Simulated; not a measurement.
How much do the gradients of La2CN3Cl depend on the method?

Cell: a measured structure from the Crystallography Open Database (COD), its atoms then relaxed with PBE in this cell.

```cif
data_La2CN3Cl
_symmetry_space_group_name_H-M 'Cmmm'
_symmetry_Int_Tables_number 65
_cell_length_a 9.6345
_cell_length_b 13.3914
_cell_length_c 3.9568
_cell_angle_alpha 90.000
_cell_angle_beta 90.000
_cell_angle_gamma 90.000
loop_
_atom_site_label
_atom_site_type_symbol
_atom_site_symmetry_multiplicity
_atom_site_Wyckoff_symbol
_atom_site_fract_x
_atom_site_fract_y
_atom_site_fract_z
La1 La 4 i 0.5000 0.8617 0.0000
La3 La 4 h 0.2122 0.0000 0.5000
C C 4 f 0.2500 0.2500 0.5000
N7 N 4 g 0.3440 0.0000 0.0000
N9 N 8 q 0.6719 0.8229 0.5000
Cl Cl 4 i 0.5000 0.6222 0.0000
```

One atom of each set is listed; the run and its k-mesh use a cell of 14 atoms with edges of 8.25, 8.25, 3.96 Å.

First run. The numbers come from a DFT calculation (PBE, plane waves and PAW, scalar-relativistic, 420 eV cutoff, Γ-centred 4×4×7 k-points, Fermi–Dirac smearing 0.02 eV).

```csv
site,V_zz (10²¹ V/m²),η
La1,-8.73,0.56
La3,-15.81,0.33
C,-3.48,0.06
N7,0.81,0.13
N9,1.44,0.33
Cl,1.42,0.02
```

Second run. The same atoms and settings, except that the gradients are read without the response of the frozen cores to their surroundings (frozen_core: stored), which the first run includes.

Question: What does the second run give?

Answer: 

| site | V_zz | η | change of V_zz |
| --- | --- | --- | --- |
| La1 | -8.30 | 0.48 | +0.43 |
| La3 | -14.98 | 0.33 | +0.83 |
| C | -3.35 | 0.06 | +0.13 |
| N7 | 0.84 | 0.13 | +0.03 |
| N9 | 1.63 | 0.30 | +0.19 |
| Cl | 1.42 | 0.00 | 0.00 |

The largest change of V_zz is on La3, from -15.81 to -14.98. In per cent, |V_zz| changes by -5 on La, -4 on C, +3 to +13 on N, 0 on Cl (all sites that start above 0.5).

Without spin–orbit coupling (the program notes it for La) the gradients can shift by some per cent, and by up to a factor of two, as the program warns.

Time and hardware: of two timed runs behind this (inputs of 14 atoms), the shorter took 52 s of wall time and the longer 2.3 min, on one thread of Arm Neoverse V1. Launch command: `dft run input.yaml --threads 1 --pin off --max-ram 2560MiB --backend cpu --events-out ev --progress --plain --runs-dir out`. The hosts were shared with other jobs. The program was a development build.
